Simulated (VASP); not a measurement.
The system is SiC (Moissanite 3C).

```xyz
2
Lattice="0.0000 2.1790 2.1790 2.1790 0.0000 2.1790 2.1790 2.1790 0.0000" Properties=species:S:1:pos:R:3 pbc="T T T"
Si    0.0000    0.0000    0.0000
C     3.2685    3.2685    3.2685
```

Program: VASP 6.6.1. Alike in all runs: task band structure; potentials or basis VASP PAW PBE potentials, release 64 (Si, C); no spin polarisation; cell as given; k mesh 5 × 5 × 5; cutoff (eV) 520; smearing fermi-dirac 0.05 eV; the mesh is coarse, so values aren't converged.

Question: Order these runs on this cell by their pressure, lowest first.
A. level PBE-EpsX; grid for exact exchange (PRECFOCK) Fast; exchange at q = 0 default; share of exact exchange 0.1429
B. level HSE06; grid for exact exchange (PRECFOCK) Fast; screening parameter 0.2 1/A
C. level B3LYP; grid for exact exchange (PRECFOCK) Normal; exchange at q = 0 default

Answer: B (-1.7 GPa), A (0.3 GPa), C (3.0 GPa).

Caveats: all runs use coarse meshes; the PAW data sets were made with another functional, which shifts forces and pressure a little; an unscreened hybrid on a path of extra k points without a Coulomb cutoff has errors near the mesh points, so the bands along the path aren't reliable (some runs).

Runs at the PBE level aren't shown here.

Wall times with 2 atoms in the input: PBE-EpsX band structure, 2.6 min on one MPI rank of Intel Xeon Platinum 8559C (Emerald Rapids); HSE06 band structure, 5.5 min on one MPI rank of Intel Xeon Platinum 8375C (Ice Lake); B3LYP band structure, 5.6 min on one MPI rank of Intel Xeon 6975P-C (Granite Rapids). Each time covers all that its run computed. The hosts were shared with other jobs.
